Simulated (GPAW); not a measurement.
# C (Fd-3m) in GPAW: notebook, part 2 of 2

GPAW 26.7.0. The steps go on from the part before.

**5. Equation of state, LDA**

Contents of run.py:

```python
from ase.eos import EquationOfState
from ase.io import Trajectory, read
from ase.units import GPa
from gpaw import GPAW, PW, setup_paths

setup_paths.insert(0, '.')

atoms = read('C.cif')

traj = Trajectory('eos.traj', 'w')
volumes, energies = [], []
for x in [0.94, 0.96, 0.98, 1.0, 1.02, 1.04, 1.06]:
    a = atoms.copy()
    a.set_cell(atoms.cell * x**(1 / 3), scale_atoms=True)
    calc = GPAW(mode=PW(800),
                xc='LDA',
                kpts={'size': (10, 10, 10), 'gamma': True},
                occupations={'name': 'fermi-dirac', 'width': 0.05},
                setups={'C': 'jth'},
                nbands=-7,
                convergence={'density': 1e-05, 'energy': 1e-05},
                maxiter=150,
                txt=f'eos-{x:.2f}.txt')
    a.calc = calc
    energies.append(a.get_potential_energy(force_consistent=True))
    volumes.append(a.get_volume())
    p = -a.get_stress()[:3].mean() / GPa
    calc.write(f'eos-{x:.2f}.gpw')
    traj.write(a)
    print(f'{x:.2f} {volumes[-1]:10.4f} A^3 {energies[-1]:14.6f} eV {p:9.3f} GPa', flush=True)

v0, e0, B = EquationOfState(volumes, energies, eos='birchmurnaghan').fit()
print(f'V0 = {v0:.4f} A^3, E0 = {e0:.6f} eV, B0 = {B / GPa:.2f} GPa')
```

Contents of C.cif:

```cif
data_C
_cell_length_a 2.52206604
_cell_length_b 2.52206604
_cell_length_c 2.52206604
_cell_angle_alpha 60.00000000
_cell_angle_beta 60.00000000
_cell_angle_gamma 60.00000000
_space_group_name_H-M_alt 'P1'
_space_group_name_Hall 'P 1'
_space_group_IT_number 1
loop_
_space_group_symop_operation_xyz
'x,y,z'
loop_
_atom_site_label
_atom_site_type_symbol
_atom_site_symmetry_multiplicity
_atom_site_Wyckoff_symbol
_atom_site_fract_x
_atom_site_fract_y
_atom_site_fract_z
_atom_site_occupancy
C1 C 1 a 0.7500000000 0.7500000000 0.7500000000 1
C2 C 1 a 0.5000000000 0.5000000000 0.5000000000 1
```

Potentials or basis: JTH PAW 2.0, LDA, pw.

Command:

```console
$ OMP_NUM_THREADS=1 python run.py
```

What it wrote:

```text
__  _  _
 | _ |_)|_||  |
 |__||  | ||/\| - 26.7.0

Input parameters:
  mode=PW(ecut=800.0),
  convergence={'density': 1e-05, 'energy': 1e-05},
  kpts=MonkhorstPack(size=(10, 10, 10), gamma=True),
  maxiter=150,
  nbands=-7,
  occupations=Occupations(name='fermi-dirac', width=0.05),
  setups={'C': 'jth'},
  xc=XC(name='LDA')

Diagonalizing LCAO Hamiltonian
Converting LCAO to pw mode

           C
       C

Atoms  # Å, Bohr magnetons
|   | symbol |        x |        y |        z |    initial magnetic moments |
|---|--------|----------|----------|----------|-----------------------------|
| 0 |      C | 3.705871 | 2.139586 | 1.512916 | ( 0.0000,  0.0000,  0.0000) |
| 1 |      C | 2.470581 | 1.426391 | 1.008610 | ( 0.0000,  0.0000,  0.0000) |

Unit cell  # Å
| periodic |        x |        y |        z |  lengths |    angles |
|----------|----------|----------|----------|----------|-----------|
|      yes | 2.470581 | 0.000000 | 0.000000 | 2.470581 | 60.000000 |
|      yes | 1.235290 | 2.139586 | 0.000000 | 2.470581 | 60.000000 |
|      yes | 1.235290 | 0.713195 | 2.017221 | 2.470581 | 60.000000 |

Number of symmetries: 24
Symmetry operations  # r_c * U_cc + t_c -> r_c
|    | kind |            matrix            |
|----|------|------------------------------|
|  0 |  E   |  1, 0, 0,  0, 1, 0,  0, 0, 1 |
|  1 |  σ   |  1, 0, 0,  0, 0, 1,  0, 1, 0 |
|  2 |  σ   |  1, 0,-1,  0, 1,-1,  0, 0,-1 |
|  3 |  C3  |  1, 0,-1,  0, 0,-1,  0, 1,-1 |
|  4 |  C3  |  1,-1, 0,  0,-1, 1,  0,-1, 0 |
|  5 |  σ   |  1,-1, 0,  0,-1, 0,  0,-1, 1 |
|  6 |  σ   |  0, 1, 0,  1, 0, 0,  0, 0, 1 |
|  7 |  C3  |  0, 1, 0,  0, 0, 1,  1, 0, 0 |
|  8 |  C2  |  0, 1,-1,  1, 0,-1,  0, 0,-1 |
|  9 |  S4  |  0, 1,-1,  0, 0,-1,  1, 0,-1 |
| 10 |  C3  |  0, 0, 1,  1, 0, 0,  0, 1, 0 |
| 11 |  σ   |  0, 0, 1,  0, 1, 0,  1, 0, 0 |
| 12 |  S4  |  0, 0,-1,  1, 0,-1,  0, 1,-1 |
| 13 |  C3  |  0, 0,-1,  0, 1,-1,  1, 0,-1 |
| 14 |  S4  |  0,-1, 1,  1,-1, 0,  0,-1, 0 |
| 15 |  C2  |  0,-1, 1,  0,-1, 0,  1,-1, 0 |
| 16 |  C3  |  0,-1, 0,  1,-1, 0,  0,-1, 1 |
| 17 |  S4  |  0,-1, 0,  0,-1, 1,  1,-1, 0 |
| 18 |  S4  | -1, 1, 0, -1, 0, 1, -1, 0, 0 |
| 19 |  C3  | -1, 1, 0, -1, 0, 0, -1, 0, 1 |
| 20 |  C3  | -1, 0, 1, -1, 1, 0, -1, 0, 0 |
| 21 |  S4  | -1, 0, 1, -1, 0, 0, -1, 1, 0 |
| 22 |  σ   | -1, 0, 0, -1, 1, 0, -1, 0, 1 |
| 23 |  C2  | -1, 0, 0, -1, 0, 1, -1, 1, 0 |

BZ-sampling:
  Number of BZ points: 1000
  Number of IBZ points: 47

  Monkhorst-Pack size: [10, 10, 10]
  Monkhorst-Pack shift: [0.05, 0.05, 0.05]

K-points  # in reciprocal-cell coordinates
|     |                                coordinates |     weight |
|-----|--------------------------------------------|------------|
|   0 | (  0.00000000,   0.00000000,   0.00000000) | 0.00100000 |
|   1 | (  0.10000000,   0.10000000,   0.00000000) | 0.00600000 |
|   2 | (  0.10000000,   0.10000000,   0.10000000) | 0.00800000 |
|   3 | (  0.20000000,   0.10000000,   0.10000000) | 0.01200000 |
|   4 | (  0.20000000,   0.20000000,   0.00000000) | 0.00600000 |
|   5 | (  0.20000000,   0.20000000,   0.10000000) | 0.02400000 |
|   6 | (  0.20000000,   0.20000000,   0.20000000) | 0.00800000 |
|   7 | (  0.30000000,   0.20000000,   0.10000000) | 0.02400000 |
|   8 | (  0.30000000,   0.20000000,   0.20000000) | 0.02400000 |
|   9 | (  0.30000000,   0.30000000,   0.00000000) | 0.00600000 |
| ... |                                            |            |
|  46 | (  0.50000000,   0.50000000,   0.50000000) | 0.00400000 |

Plane wave coefficients: 568
Cutoff: 800.0 eV

Spin-components: 1 (collinear spins)
Bands:           11
Projectors:      8
Spin-degeneracy: 2
Datatype:        complex128

Parallelization:
  kpt:    1
  domain: 1
  band:   1

Density:
  Valence electrons: 8.0
  Components: 1
  Grid points: [18 18 18]
  Charge: 0.0  # |e|

Potential:
  Grid points: [18 18 18]

species:
  C:
    name:    Carbon
    Z:       6.0
    valence: 4
    core:    2
    charge:  0.0  # [|e|]
    compensation charges:
      type: sinc
      rc: 0.69  # [Å]
      lmax: 2
    cutoffs:
      filter: 0.80  # [Å]
      core: 1.17  # [Å]
    projectors
    | kind |    occ | energy [eV] | rcut [Å] |
    |------|--------|-------------|----------|
    |   2s |  2.000 |     -13.639 |    0.741 |
    |    s |        |      40.817 |    0.741 |
    |   2p |  2.000 |      -5.416 |    0.798 |
    |    p |        |      40.817 |    0.798 |

    Using partial waves for C as LCAO basis

Reference energy: -2037.621073  # eV

eigensolver:
  PPCG
  Converge bands: occupied
  niter=2

density mixing:
  MSR1-Mixer
  Pratt-step length: 0.05
  Maximum mixing coefficient: 0.75
  Old densities: 10
  SVD Regularization: 0.005
  Good broyden scale: 1.0
  Trust region scale: 1.0
  Backstep threshold: 4.0
  History deletion threshold: 6.0
  Fourier metric: weight=20.0, sigma=0.015

occupation numbers:
  Fermi-Dirac:
    width: 0.0500  # eV

poisson solver:
  ecut: 6400.0  # eV

xc functional:
  name: None

convergence criteria:
[... 6 lines left out ...]
|iter     | |      energy | eigst |  dens |
|---------|-|-------------|-------|-------|
|iter:   1| |  -21.083432 | -0.07 |       |
|iter:   2| |  -20.982474 | -3.02 | -0.77 |
|iter:   3| |  -20.326226 | -1.82 | -0.80 |
|iter:   4| |  -20.310828 | -3.12 | -1.51 |
|iter:   5| |  -20.311025 | -5.23 | -2.27 |
|iter:   6| |  -20.311031 | -7.53c| -3.46 |
|iter:   7| |  -20.311031c| -9.23c| -4.12 |
|iter:   8| |  -20.311031c| -9.38c| -5.56c|

Converged in 8 steps
Energy contributions relative to reference atoms: (reference = -2037.621073)

Energy contributions:
  Kinetic:          22.334664
  Coulomb:         -19.678152
  Zero:             -0.151322
  External:          0.000000
  Xc:              -22.816221
  Entropy:           0.000000
  Spinorbit:         0.000000
  ----------------------------
  Free energy:     -20.311031
  Extrapolated:    -20.311031

dipole moment: (3.008986, 1.737239, 1.228413)  # |e|*Ang

Fermi level: 12.809
Eigenvalues  # (at kpt = [0.000, 0.000, 0.000])
| band index |      eig [eV] | occ [0-2] |
|------------|---------------|-----------|
|          0 |       -11.202 |     2.000 |
|          1 |        10.954 |     2.000 |
|          2 |        10.954 |     2.000 |
|          3 |        10.954 |     2.000 |
|          4 |        16.673 |     0.000 |
|          5 |        16.673 |     0.000 |
|          6 |        16.673 |     0.000 |
|          7 |        25.915 |     0.000 |
|          8 |        30.775 |     0.000 |
|          9 |        38.461 |     0.000 |
|         10 |        38.942 |     0.000 |

Gap: 4.281 eV
Transition (v -> c):
  (s=0, k=0, n=3, [0.00, 0.00, 0.00]) -> (s=0, k=24, n=4, [0.40, 0.40, 0.00])
Direct/indirect transitions are different
Direct gap: 5.718 eV
Transition at: (s=0, k=0, n=3, [0.00, 0.00, 0.00])

Stress tensor  # eV/Ang^3
|         x |         y |         z |
|-----------|-----------|-----------|
| -0.091554 |  0.000000 |  0.000000 |
| -0.000000 | -0.091554 |  0.000000 |
| -0.000000 |  0.000000 | -0.091554 |

# Writing to eos-0.94.gpw (mode='')
```

stdout:

```text
0.94    10.6631 A^3     -20.311031 eV    14.669 GPa
0.96    10.8899 A^3     -20.325727 eV     4.168 GPa
0.98    11.1168 A^3     -20.324935 eV    -5.492 GPa
1.00    11.3437 A^3     -20.311125 eV   -14.257 GPa
1.02    11.5706 A^3     -20.286332 eV   -22.131 GPa
1.04    11.7974 A^3     -20.250029 eV   -29.376 GPa
1.06    12.0243 A^3     -20.204938 eV   -35.934 GPa
V0 = 10.9950 A^3, E0 = -20.327027 eV, B0 = 480.35 GPa
```

eos-0.98.txt:

```text
SCF iterations
|iter     | |      energy | eigst |  dens |
|---------|-|-------------|-------|-------|
|iter:   1| |  -21.018993 | -0.08 |       |
|iter:   2| |  -20.928280 | -3.02 | -0.79 |
|iter:   3| |  -20.338472 | -1.87 | -0.82 |
|iter:   4| |  -20.324777 | -3.18 | -1.52 |
[... 37 lines left out ...]

Gap: 4.182 eV
Transition (v -> c):
  (s=0, k=0, n=3, [0.00, 0.00, 0.00]) -> (s=0, k=24, n=4, [0.40, 0.40, 0.00])
Direct/indirect transitions are different
Direct gap: 5.601 eV
Transition at: (s=0, k=0, n=3, [0.00, 0.00, 0.00])

Stress tensor  # eV/Ang^3
|         x |         y |         z |
|-----------|-----------|-----------|
|  0.034277 | -0.000000 |  0.000000 |
| -0.000000 |  0.034277 | -0.000000 |
|  0.000000 | -0.000000 |  0.034277 |

# Writing to eos-0.98.gpw (mode='')
```

Results:

- Equilibrium volume: 5.50 Å³/atom
- Bulk modulus: 480 GPa
- Pressure derivative of the bulk modulus: 4.6 (rough: it moves with the points fitted)

Energy against volume, from the lowest point:
```csv
volume (Å³/atom),energy (meV/atom)
5.332,7.35
5.445,0.00
5.558,0.40
5.672,7.30
5.785,19.70
5.899,37.85
6.012,60.39
```

Caveat: the program truncates these outside data sets.

**6. Equation of state, LDA**

Changes to run.py since step 5:

```diff
@@ -1,9 +1,14 @@
+from ase import Atoms
 from ase.eos import EquationOfState
-from ase.io import Trajectory, read
+from ase.io import Trajectory
 from ase.units import GPa
-from gpaw import GPAW, PW, setup_paths
+from gpaw import GPAW, PW
 
-setup_paths.insert(0, '.')
-
-atoms = read('C.cif')
+atoms = Atoms(['C', 'C'],
+              cell=[[0.0, 1.78337, 1.78337],
+                    [1.78337, 0.0, 1.78337],
+                    [1.78337, 1.78337, 0.0]],
+              scaled_positions=[[0.75, 0.75, 0.75],
+                                [0.5, 0.5, 0.5]],
+              pbc=True)
 
@@ -14,3 +19,3 @@
     a.set_cell(atoms.cell * x**(1 / 3), scale_atoms=True)
-    calc = GPAW(mode=PW(800),
+    calc = GPAW(mode=PW(1600),
                 xc='LDA',
@@ -18,3 +23,3 @@
                 occupations={'name': 'fermi-dirac', 'width': 0.05},
-                setups={'C': 'jth'},
+                setups='hgh',
                 nbands=-7,
```

Potentials or basis: HGH pseudopotentials, pw.

Command:

```console
$ OMP_NUM_THREADS=1 python run.py
```

What it wrote:

```text
__  _  _
 | _ |_)|_||  |
 |__||  | ||/\| - 26.7.0

Input parameters:
  mode=PW(ecut=1600.0),
  convergence={'density': 1e-05, 'energy': 1e-05},
  kpts=MonkhorstPack(size=(10, 10, 10), gamma=True),
  maxiter=150,
  nbands=-7,
  occupations=Occupations(name='fermi-dirac', width=0.05),
  setups={'default': 'hgh'},
  xc=XC(name='LDA')

Diagonalizing LCAO Hamiltonian
Converting LCAO to pw mode

          C
       C

Atoms  # Å, Bohr magnetons
|   | symbol |        x |        y |        z |    initial magnetic moments |
|---|--------|----------|----------|----------|-----------------------------|
| 0 |      C | 2.620447 | 2.620447 | 2.620447 | ( 0.0000,  0.0000,  0.0000) |
| 1 |      C | 1.746964 | 1.746964 | 1.746964 | ( 0.0000,  0.0000,  0.0000) |

Unit cell  # Å
| periodic |        x |        y |        z |  lengths |    angles |
|----------|----------|----------|----------|----------|-----------|
|      yes | 0.000000 | 1.746964 | 1.746964 | 2.470581 | 60.000000 |
|      yes | 1.746964 | 0.000000 | 1.746964 | 2.470581 | 60.000000 |
|      yes | 1.746964 | 1.746964 | 0.000000 | 2.470581 | 60.000000 |

Number of symmetries: 24
Symmetry operations  # r_c * U_cc + t_c -> r_c
|    | kind |            matrix            |
|----|------|------------------------------|
|  0 |  E   |  1, 0, 0,  0, 1, 0,  0, 0, 1 |
|  1 |  σ   |  1, 0, 0,  0, 0, 1,  0, 1, 0 |
|  2 |  σ   |  1, 0,-1,  0, 1,-1,  0, 0,-1 |
|  3 |  C3  |  1, 0,-1,  0, 0,-1,  0, 1,-1 |
|  4 |  C3  |  1,-1, 0,  0,-1, 1,  0,-1, 0 |
|  5 |  σ   |  1,-1, 0,  0,-1, 0,  0,-1, 1 |
|  6 |  σ   |  0, 1, 0,  1, 0, 0,  0, 0, 1 |
[... 113 lines left out ...]
convergence criteria:
- Maximum integral of absolute [dens]ity change: 1e-05 electrons / valence electron
- Maximum [total energy] change in last 3 cyles: 1e-05 eV / valence electron
- Maximum integral of absolute [eigenst]ate change: 4e-08 eV^2 / valence electron
maximum number of iterations: 150

SCF iterations
|iter     | |      energy | eigst |  dens |
|---------|-|-------------|-------|-------|
|iter:   1| | -312.026519 | +0.65 |       |
|iter:   2| | -311.926419 | -1.39 | -0.77 |
|iter:   3| | -311.182523 | -1.11 | -0.80 |
|iter:   4| | -311.157374 | -2.21 | -1.46 |
|iter:   5| | -311.156802 | -4.24 | -2.17 |
|iter:   6| | -311.156801 | -6.46 | -3.53 |
|iter:   7| | -311.156801c| -8.38c| -4.02 |
|iter:   8| | -311.156801c| -9.20c| -5.36c|

Converged in 8 steps
Energy contributions relative to reference atoms: (reference = 0.000000)

Energy contributions:
  Kinetic:         268.818293
  Coulomb:        -444.410412
  Zero:            -37.984641
  External:          0.000000
  Xc:              -97.580041
  Entropy:          -0.000000
  Spinorbit:         0.000000
  ----------------------------
  Free energy:    -311.156801
  Extrapolated:   -311.156801

dipole moment: (2.121358, 2.121358, 2.121358)  # |e|*Ang

Fermi level: 13.983
Eigenvalues  # (at kpt = [0.000, 0.000, 0.000])
| band index |      eig [eV] | occ [0-2] |
|------------|---------------|-----------|
|          0 |       -10.264 |     2.000 |
|          1 |        11.903 |     2.000 |
|          2 |        11.903 |     2.000 |
|          3 |        11.903 |     2.000 |
|          4 |        17.634 |     0.000 |
|          5 |        17.634 |     0.000 |
|          6 |        17.634 |     0.000 |
|          7 |        26.805 |     0.000 |
|          8 |        31.717 |     0.000 |
|          9 |        39.542 |     0.000 |
|         10 |        39.941 |     0.000 |

Gap: 4.304 eV
Transition (v -> c):
  (s=0, k=0, n=3, [0.00, 0.00, 0.00]) -> (s=0, k=24, n=4, [0.40, 0.40, 0.00])
Direct/indirect transitions are different
Direct gap: 5.731 eV
Transition at: (s=0, k=0, n=3, [0.00, 0.00, 0.00])

Stress tensor  # eV/Ang^3
|         x |         y |         z |
|-----------|-----------|-----------|
| -0.085713 |  0.000000 | -0.000000 |
|  0.000000 | -0.085713 |  0.000000 |
| -0.000000 |  0.000000 | -0.085713 |

# Writing to eos-0.94.gpw (mode='')
```

stdout:

```text
0.94    10.6631 A^3    -311.156801 eV    13.733 GPa
0.96    10.8899 A^3    -311.171394 eV     3.279 GPa
0.98    11.1168 A^3    -311.171776 eV    -6.223 GPa
1.00    11.3437 A^3    -311.159334 eV   -14.857 GPa
1.02    11.5706 A^3    -311.135036 eV   -22.710 GPa
1.04    11.7974 A^3    -311.100122 eV   -29.843 GPa
1.06    12.0243 A^3    -311.055398 eV   -36.331 GPa
V0 = 11.0094 A^3, E0 = -311.173285 eV, B0 = 461.86 GPa
```

What came out:

* Equilibrium volume: 5.50 Å³/atom
* Bulk modulus: 462 GPa
* Pressure derivative of the bulk modulus: 3.5

Energy against volume, from the lowest point:
```csv
volume (Å³/atom),energy (meV/atom)
5.332,7.49
5.445,0.19
5.558,0.00
5.672,6.22
5.785,18.37
5.899,35.83
6.012,58.19
```

Caveat: HGH potentials are hard and often keep d shells in the core, so these values are rough. Zero-point motion and thermal expansion aren't in these numbers.

**7. Overview**

| task | level | potentials or basis | cutoff (eV) | band path | band points | data set | grid spacing | V0 of scaled cells (Å³/atom) | B0 (GPa) |
| --- | --- | --- | --- | --- | --- | --- | --- | --- | --- |
| band structure | PBE | GPAW PAW data sets (gpaw-data 1.2.1), fd | - | GXWKGLUWLK,UX | 100 | - | 0.16 Å | - | - |
| equation of state | LDA | the program's PAW data sets (release 1.2.1) made for this functional, pw | 800 | - | - | - | - | 5.51 | 468 |
| equation of state | r2SCAN | GPAW PAW data sets (gpaw-data 1.2.1), pw | 800 | - | - | - | - | - | - |
| equation of state | LDA | JTH PAW 2.0, LDA, pw | 800 | - | - | C jth | - | 5.50 | 480 |

Alike in all rows: no spin polarisation; cell as given; k mesh 10 × 10 × 10; smearing fermi-dirac 0.05 eV.

Caveats: the PAW data sets were made with another functional, which shifts forces and pressure a little (some runs); the program truncates these outside data sets (some runs).

Absolute energies hang on the potentials; compare differences alone.

**8. Against experiment**

Step 3. Measured bulk modulus of C: 442 GPa (quoted in “Equation of state of cubic boron nitride at high pressures and temperatures”, 2007, arxiv:cond-mat/0702656). This calculation gives 468 GPa (+5.9 %). 3 values of this kind are on record (442 to 444.8 GPa); this one was drawn at random among those near their median, those with a stated uncertainty first. The fit is for a static lattice scaled at fixed shape and fixed fractional positions. The cell as given is a measured one (5.67 Å³/atom); LDA puts the equilibrium volume -2.8 % from it, thermal expansion not counted.

Step 5. Measured bulk modulus of C: 444.8 GPa (quoted in “Equation of state of cubic boron nitride at high pressures and temperatures”, 2007, arxiv:cond-mat/0702656). This calculation gives 480 GPa (+8.0 %). 3 values of this kind are on record (442 to 444.8 GPa); this one was drawn at random among those near their median, those with a stated uncertainty first. The fit is for a static lattice scaled at fixed shape and fixed fractional positions. The cell as given is a measured one (5.67 Å³/atom); LDA puts the equilibrium volume -3.1 % from it, thermal expansion not counted.
